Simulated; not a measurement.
MnNi: elastic constants from stress and strain

```
CELL_PARAMETERS angstrom
2.98000 0.00000 0.00000
0.00000 2.98000 0.00000
0.00000 0.00000 2.98000
ATOMIC_POSITIONS crystal
Mn 0.00000 0.00000 0.00000
Ni 0.50000 0.50000 0.50000
```

Atoms are numbered in the order listed.

The cell comes from COD entry 1523523, which wasn't checked; take it as a given geometry.

The magnetic state is the one reached from the start moments; no search over orders was made, so it needn't be the ground state.

All numbers below come from DFT, PBE, all-electron LAPW, scalar-relativistic.

Settings: a Γ-centred 12×12×12 k mesh, Fermi–Dirac smearing of 0.05 eV, basis error target 1 meV/atom, spin-polarised from start moments Mn1 4, Ni2 1.5 μB.

The unstrained cell is at -7.90 GPa. Large strains and very small stresses are left out. Each strain is applied once, with fractional coordinates held (clamped ions), and σ below is the change of stress, positive in tension. One finite strain gives stress–strain coefficients at this pressure with an error of the order of the strain times third-order constants, a few per cent for each per cent of strain. In a metal the k mesh adds noise of tens of per cent to soft shears.

Q: Estimate the stiffness probed by this change, and the stress that it gives: xy engineering shear strain of +1 %.

A: σxy = 0.91 GPa and γxy = 2εxy = 0.0100, so C44 (clamped ions) = σxy/γxy = 91 GPa.

Of two timed runs behind this (inputs of 2 atoms), the shorter took 67 s of wall time and the longer 2.5 min, on one thread (processor not recorded). The program was a development build.
